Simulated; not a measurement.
Sensitivity of the gradients in HfB2O5 to the input

Cell: a computed structure from the Materials Project (it need not be an observed phase), atoms as given.

Space group P2_1/c (No. 14); a = 4.3728, b = 6.8892, c = 8.9593 Å, β = 90.62°.

| site | Wyckoff | site symmetry | x | y | z |
| --- | --- | --- | --- | --- | --- |
| Hf | 4e | 1 | 0.0008 | 0.8881 | 0.6705 |
| B5 | 4e | 1 | 0.4640 | 0.5869 | 0.6668 |
| B8 | 4e | 1 | 0.5269 | 0.7287 | 0.9238 |
| O13 | 4e | 1 | 0.3290 | 0.1052 | 0.1508 |
| O14 | 4e | 1 | 0.7694 | 0.5965 | 0.9683 |
| O16 | 4e | 1 | 0.6966 | 0.1550 | 0.6914 |
| O18 | 4e | 1 | 0.2123 | 0.0904 | 0.8201 |
| O19 | 4e | 1 | 0.3464 | 0.7224 | 0.5553 |

One atom of each set is listed.

Reference run. Method: Kohn–Sham DFT, PBE, plane waves and PAW, scalar-relativistic, 420 eV cutoff, Γ-centred 5×3×3 k-points, Fermi–Dirac smearing 0.02 eV.

(1) The input is changed as follows: `kpoints.mp_grid.grid`: [5, 3, 3] → [2, 2, 2]; `scf.eigensolver.kind`: not typed → davidson; `basis.precision`: not typed → f64. What happens to V_zz (10²¹ V/m²) and η?

## Answers

(1) 

| site | V_zz reference | η reference | V_zz changed | η changed |
| --- | --- | --- | --- | --- |
| Hf | 20.5 | 0.71 | 20.5 | 0.71 |
| B5 | 0.59 | 0.92 | 0.58 | 0.92 |
| B8 | -0.35 | 0.99 | -0.35 | 0.98 |
| O13 | -8.89 | 0.73 | -8.90 | 0.73 |
| O14 | -7.31 | 0.97 | -7.31 | 0.96 |
| O16 | 5.44 | 0.82 | 5.44 | 0.81 |
| O18 | -7.23 | 0.73 | -7.24 | 0.72 |
| O19 | -9.04 | 0.72 | -9.05 | 0.72 |

No V_zz moves by more than 0.02. SCF iterations: 8 and 8. In the changed run the k-mesh is coarser than the standard one, yet the gradients stay close to the reference.

On the reference run: At this cell the PBE pressure is 8 GPa, so with PBE the cell would grow if it were relaxed. The entry's cell may itself be off. Without spin–orbit coupling the gradients at and beside Hf can be off by some per cent, at some sites by more.

Of two timed runs behind this (inputs of 32 atoms), the shorter took 63 s of wall time and the longer 95 s, on one thread of AMD EPYC 7R43 (Zen 3). Launch command: `dft run input.yaml --threads 1 --pin off --max-ram 2560MiB --backend cpu --events-out ev --progress --plain --runs-dir out`. The hosts were shared, and the program was a development build.
